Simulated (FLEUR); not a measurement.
# ZrB (Fm-3m) in FLEUR: further runs

One crystal, ZrB, is run at these levels: PBE; tasks: band structure, equation of state.

Everything below comes from runs of FLEUR MaX-R8.1 (later development tree). Logs are shortened: lines on timing, memory, paths and dates and some standing lists are left out, and cuts for length are marked.

### Step 1. The crystal as given

It takes space group Fm-3m (No. 225, cubic). Conventional cell: a = 4.650 Å, b = 4.650 Å, c = 4.650 Å, α = 90.00°, β = 90.00°, γ = 90.00°. Zr (site symmetry m-3m) has 6 B at 2.33 Å as nearest neighbours. Around B (site symmetry m-3m) lie 6 Zr at 2.33 Å.

### Step 2. Band structure, PBE

Input file inp.xml:

```xml
<?xml version="1.0" encoding="UTF-8" standalone="no"?>
<fleurInput fleurInputVersion="0.39">
   <comment>
      ZrB                                                                                                 
   </comment>
   <calculationSetup>
      <cutoffs Kmax="4.5" Gmax="14.0" GmaxXC="14.0" numbands="0"/>
      <scfLoop itmax="60" minDistance="0.00001" maxIterBroyd="15" imix="Anderson" alpha="0.05" precondParam="0.0" spinf="2.0" sdNocoIR="T"/>
      <coreElectrons ctail="T" frcor="F" kcrel="0" coretail_lmax="0"/>
      <xcFunctional name="pbe" relativisticCorrections="F"/>
      <magnetism jspins="1"/>
      <soc l_soc="F" theta="0.0" phi="0.0" spav="F"/>
      <expertModes spex="0" secvar="F"/>
      <geometryOptimization l_f="F" forcealpha="1.0" forcemix="BFGS" epsdisp="0.00001" epsforce="0.00001"/>
      <ldaU l_linMix="F" mixParam="0.05" spinf="1.0"/>
   </calculationSetup>
   <cell>
      <bzIntegration valenceElectrons="15.0" mode="hist" fermiSmearingEnergy="0.00183747">
         <kPointListSelection listName="default-1"/>
         <!-- k-points included here -->
         <xi:include xmlns:xi="http://www.w3.org/2001/XInclude" href="kpts.xml"> </xi:include>
      </bzIntegration>
      <!-- symmetry operations included here -->
      <xi:include xmlns:xi="http://www.w3.org/2001/XInclude" href="sym.xml"> </xi:include>
      <bulkLattice scale="1.0">
[... 31 lines left out ...]
            <stateOccupation state="(2p3/2)" spinUp="0.333333" spinDown="0.333333"/>
         </electronConfig>
         <energyParameters s="2" p="2" d="3" f="4"/>
         <lo type="SCLO" l="0" n="2" eDeriv="2"/>
         <lo type="SCLO" l="1" n="2" eDeriv="2"/>
         <lo type="SCLO" l="2" n="3" eDeriv="2"/>
      </species>
   </atomSpecies>
   <atomGroups>
      <atomGroup species="Zirconium (Zr)">
         <relPos label="                   1">.0000000000 .0000000000 .0000000000</relPos>
         <force calculate="T" relaxXYZ="TTT"/>
      </atomGroup>
      <atomGroup species="Boron (B)">
         <relPos label="                   2">1.000/2.000 1.000/2.000 1.000/2.000</relPos>
         <force calculate="T" relaxXYZ="TTT"/>
      </atomGroup>
   </atomGroups>
   <output dos="F" band="F" slice="F">
      <checks vchk="F" cdinf="F"/>
      <bandDOS minEnergy="-.5*Htr" maxEnergy="0.5*Htr" sigma="0.015" storeEVData="T"/>
      <vacuumDOS vacdos="F" integ="F" star="F" nstars="0" locx1="0.0" locy1="0.0" locx2="0.0" locy2="0.0" nstm="0" tworkf="0.0"/>
      <unfoldingBand unfoldBand="F" supercellX="1" supercellY="1" supercellZ="1"/>
      <plotting iplot="0" polar="F">
         <plot TwoD="T" vec1="  1.0  0.0  0.0" vec2="  0.0  1.0  0.0" vec3="  0.0  0.0  1.0" zero="  0.0  0.0  0.0" file="plot"/>
      </plotting>
      <chargeDensitySlicing numkpt="0" minEigenval="0.0" maxEigenval="0.0" nnne="0" pallst="F"/>
      <specialOutput eonly="F"/>
      <moessbauerParams electricFieldGradient="T" isomerShift="T" coreHyperfine="T" valenceHyperfine="T"/>
      <magneticCircularDichroism mcd="F" energyLo="-10.0" energyUp="0.0"/>
   </output>
  <!-- We include the file relax.xml here to enable relaxations (see documentation) -->
  <xi:include xmlns:xi="http://www.w3.org/2001/XInclude" href="relax.xml"> <xi:fallback/> </xi:include>
</fleurInput>
```

Input file crystal.txt:

```
ZrB
&input cartesian=F /
0.0000000000  2.3250000000  2.3250000000
2.3250000000  0.0000000000  2.3250000000
2.3250000000  2.3250000000  0.0000000000
1.8897261246
1.0 1.0 1.0

2
40 0.0000000000  0.0000000000  0.0000000000
5 0.5000000000  0.5000000000  0.5000000000

&kpt div1=10 div2=10 div3=10 gamma=T /
```

Input file inp.xml (bands):

```
<?xml version="1.0" encoding="UTF-8" standalone="no"?>
<fleurInput fleurInputVersion="0.39">
   <comment>
      ZrB                                                                                                 
   </comment>
   <calculationSetup>
      <cutoffs Kmax="4.5" Gmax="14.0" GmaxXC="14.0" numbands="0"/>
      <scfLoop itmax="60" minDistance="0.00001" maxIterBroyd="15" imix="Anderson" alpha="0.05" precondParam="0.0" spinf="2.0" sdNocoIR="T"/>
      <coreElectrons ctail="T" frcor="F" kcrel="0" coretail_lmax="0"/>
      <xcFunctional name="pbe" relativisticCorrections="F"/>
      <magnetism jspins="1"/>
      <soc l_soc="F" theta="0.0" phi="0.0" spav="F"/>
      <expertModes spex="0" secvar="F"/>
      <geometryOptimization l_f="F" forcealpha="1.0" forcemix="BFGS" epsdisp="0.00001" epsforce="0.00001"/>
      <ldaU l_linMix="F" mixParam="0.05" spinf="1.0"/>
   </calculationSetup>
   <cell>
      <bzIntegration valenceElectrons="15.0" mode="hist" fermiSmearingEnergy="0.00183747">
         <kPointListSelection listName="path-1"/>
         <!-- k-points included here -->
         <xi:include xmlns:xi="http://www.w3.org/2001/XInclude" href="kpts.xml"> </xi:include>
      </bzIntegration>
      <!-- symmetry operations included here -->
      <xi:include xmlns:xi="http://www.w3.org/2001/XInclude" href="sym.xml"> </xi:include>
      <bulkLattice scale="1.0">
         <bravaisMatrix>
[... 30 lines left out ...]
            <stateOccupation state="(2p3/2)" spinUp="0.333333" spinDown="0.333333"/>
         </electronConfig>
         <energyParameters s="2" p="2" d="3" f="4"/>
         <lo type="SCLO" l="0" n="2" eDeriv="2"/>
         <lo type="SCLO" l="1" n="2" eDeriv="2"/>
         <lo type="SCLO" l="2" n="3" eDeriv="2"/>
      </species>
   </atomSpecies>
   <atomGroups>
      <atomGroup species="Zirconium (Zr)">
         <relPos label="                   1">.0000000000 .0000000000 .0000000000</relPos>
         <force calculate="T" relaxXYZ="TTT"/>
      </atomGroup>
      <atomGroup species="Boron (B)">
         <relPos label="                   2">1.000/2.000 1.000/2.000 1.000/2.000</relPos>
         <force calculate="T" relaxXYZ="TTT"/>
      </atomGroup>
   </atomGroups>
   <output dos="F" band="T" slice="F">
      <checks vchk="F" cdinf="F"/>
      <bandDOS minEnergy="-.5*Htr" maxEnergy="0.5*Htr" sigma="0.015" storeEVData="T"/>
      <vacuumDOS vacdos="F" integ="F" star="F" nstars="0" locx1="0.0" locy1="0.0" locx2="0.0" locy2="0.0" nstm="0" tworkf="0.0"/>
      <unfoldingBand unfoldBand="F" supercellX="1" supercellY="1" supercellZ="1"/>
      <plotting iplot="0" polar="F">
         <plot TwoD="T" vec1="  1.0  0.0  0.0" vec2="  0.0  1.0  0.0" vec3="  0.0  0.0  1.0" zero="  0.0  0.0  0.0" file="plot"/>
      </plotting>
      <chargeDensitySlicing numkpt="0" minEigenval="0.0" maxEigenval="0.0" nnne="0" pallst="F"/>
      <specialOutput eonly="F"/>
      <moessbauerParams electricFieldGradient="T" isomerShift="T" coreHyperfine="T" valenceHyperfine="T"/>
      <magneticCircularDichroism mcd="F" energyLo="-10.0" energyUp="0.0"/>
   </output>
  <!-- We include the file relax.xml here to enable relaxations (see documentation) -->
  <xi:include xmlns:xi="http://www.w3.org/2001/XInclude" href="relax.xml"> <xi:fallback/> </xi:include>
</fleurInput>
```

Potentials or basis: all-electron, FLAPW.

Started as:

```console
$ inpgen -f crystal.txt -profile fastHighL
$ # inp.xml edited to the form shown
$ fleur_MPI
$ fleur_MPI   # second run, on inp.xml (bands)
```

What it wrote:

```text
Welcome to FLEUR        (www.flapw.de)
      MaX-Release 8.1          (www.max-centre.eu)

 ========== k-point set info ==========
 Selected k-point list: default-1
 k-point list type: mesh
 10 x 10 x 10
 Number of k points: 47

 ------------Calculation Setup---------------------------
 Number of MPI-tasks      :            1
 Number of PE/node        :            1
 Number of OMP-threads    :            1
 Most efficient MPI parallelization for:
           1          47
 Additional eigenvalue parallelization possible
 Number of basis functions:          344
 Approximate size of matrices (H+S) per k-point:         0.002 GB
 --------------------------------------------------------
Nuclear radius smaller than smallest radial mesh point for atom type 2 -- skipping its core isomer shift
Nuclear radius smaller than smallest radial mesh point for atom type 2 -- skipping its isomer shift
 Iteration:     1   Distance:      12.65298574 me/bohr^3
Nuclear radius smaller than smallest radial mesh point for atom type 2 -- skipping its core isomer shift
Nuclear radius smaller than smallest radial mesh point for atom type 2 -- skipping its isomer shift
 Iteration:     2   Distance:      11.20444519 me/bohr^3
Nuclear radius smaller than smallest radial mesh point for atom type 2 -- skipping its core isomer shift
Nuclear radius smaller than smallest radial mesh point for atom type 2 -- skipping its isomer shift
 Iteration:     3   Distance:       3.88780742 me/bohr^3
Nuclear radius smaller than smallest radial mesh point for atom type 2 -- skipping its core isomer shift
Nuclear radius smaller than smallest radial mesh point for atom type 2 -- skipping its isomer shift
 Iteration:     4   Distance:       2.43198825 me/bohr^3
Nuclear radius smaller than smallest radial mesh point for atom type 2 -- skipping its core isomer shift
Nuclear radius smaller than smallest radial mesh point for atom type 2 -- skipping its isomer shift
 Iteration:     5   Distance:       0.89561339 me/bohr^3
Nuclear radius smaller than smallest radial mesh point for atom type 2 -- skipping its core isomer shift
Nuclear radius smaller than smallest radial mesh point for atom type 2 -- skipping its isomer shift
 Iteration:     6   Distance:       0.43067861 me/bohr^3
Nuclear radius smaller than smallest radial mesh point for atom type 2 -- skipping its core isomer shift
Nuclear radius smaller than smallest radial mesh point for atom type 2 -- skipping its isomer shift
 Iteration:     7   Distance:       0.12825954 me/bohr^3
Nuclear radius smaller than smallest radial mesh point for atom type 2 -- skipping its core isomer shift
Nuclear radius smaller than smallest radial mesh point for atom type 2 -- skipping its isomer shift
 Iteration:     8   Distance:       0.03515405 me/bohr^3
Nuclear radius smaller than smallest radial mesh point for atom type 2 -- skipping its core isomer shift
Nuclear radius smaller than smallest radial mesh point for atom type 2 -- skipping its isomer shift
 Iteration:     9   Distance:       0.01634358 me/bohr^3
Nuclear radius smaller than smallest radial mesh point for atom type 2 -- skipping its core isomer shift
Nuclear radius smaller than smallest radial mesh point for atom type 2 -- skipping its isomer shift
 Iteration:    10   Distance:       0.00114126 me/bohr^3
Nuclear radius smaller than smallest radial mesh point for atom type 2 -- skipping its core isomer shift
Nuclear radius smaller than smallest radial mesh point for atom type 2 -- skipping its isomer shift
 Iteration:    11   Distance:       0.00086259 me/bohr^3
Nuclear radius smaller than smallest radial mesh point for atom type 2 -- skipping its core isomer shift
Nuclear radius smaller than smallest radial mesh point for atom type 2 -- skipping its isomer shift
 Iteration:    12   Distance:       0.00003746 me/bohr^3
Nuclear radius smaller than smallest radial mesh point for atom type 2 -- skipping its core isomer shift
Nuclear radius smaller than smallest radial mesh point for atom type 2 -- skipping its isomer shift
 Iteration:    13   Distance:       0.00010987 me/bohr^3
Nuclear radius smaller than smallest radial mesh point for atom type 2 -- skipping its core isomer shift
Nuclear radius smaller than smallest radial mesh point for atom type 2 -- skipping its isomer shift
 Iteration:    14   Distance:       0.00000618 me/bohr^3

 ********************************************************************
 Run finished successfully
 Stop message:
   all done
 ********************************************************************
```

Wall time 29 s (1 thread of Arm Neoverse V2, shared host); peak memory 0.07 GiB.

Results:

```yaml
Free_energy: -98616.2235 eV
Band_gap_along_the_path: none (metal or under the smearing width)
Valence_electrons_inside_the_program's_atomic_spheres: Zr 9.96; B 1.56 (radii Zr 2.47, B 1.6 bohr)
```

Levels at the corners of the path, in eV from the Fermi level:
| point | band 5 | band 6 | band 7 | band 8 | band 9 | band 10 | band 11 | band 12 |
| --- | --- | --- | --- | --- | --- | --- | --- | --- |
| Γ | -8.32 | 1.93 | 1.93 | 1.93 | 3.71 | 3.71 | 3.82 | 3.82 |
| X | -6.49 | -1.11 | -0.29 | 2.55 | 2.55 | 5.48 | 6.94 | 6.94 |
| W | -5.50 | -0.96 | -0.96 | -0.96 | 5.20 | 5.20 | 6.96 | 8.36 |
| K | -5.66 | -1.73 | -0.71 | 0.28 | 3.22 | 6.06 | 7.29 | 9.25 |
| Γ | -8.32 | 1.93 | 1.93 | 1.93 | 3.71 | 3.71 | 3.82 | 3.82 |
| L | -4.18 | -3.61 | -1.41 | -1.41 | 5.78 | 5.78 | 7.38 | 8.26 |
| U | -5.66 | -1.73 | -0.71 | 0.28 | 3.22 | 6.06 | 7.29 | 9.25 |
| W | -5.50 | -0.96 | -0.96 | -0.96 | 5.20 | 5.20 | 6.96 | 8.36 |
| L | -4.18 | -3.61 | -1.41 | -1.41 | 5.78 | 5.78 | 7.38 | 8.26 |
| K | -5.66 | -1.73 | -0.71 | 0.28 | 3.22 | 6.06 | 7.29 | 9.25 |
| U | -5.66 | -1.73 | -0.71 | 0.28 | 3.22 | 6.06 | 7.29 | 9.25 |
| X | -6.49 | -1.11 | -0.29 | 2.55 | 2.55 | 5.48 | 6.94 | 6.94 |

Core levels (eV from the Fermi level):
```tsv
atom	levels
1 Zr	1s1/2 -17809.0, 2s1/2 -2460.1, 2p1/2 -2251.2, 2p3/2 -2165.3, 3s1/2 -396.4, 3p1/2 -318.6, 3p3/2 -304.9, 3d3/2 -167.9, 3d5/2 -165.4
2 B	1s1/2 -171.5
```

[end of part 1 of 2]
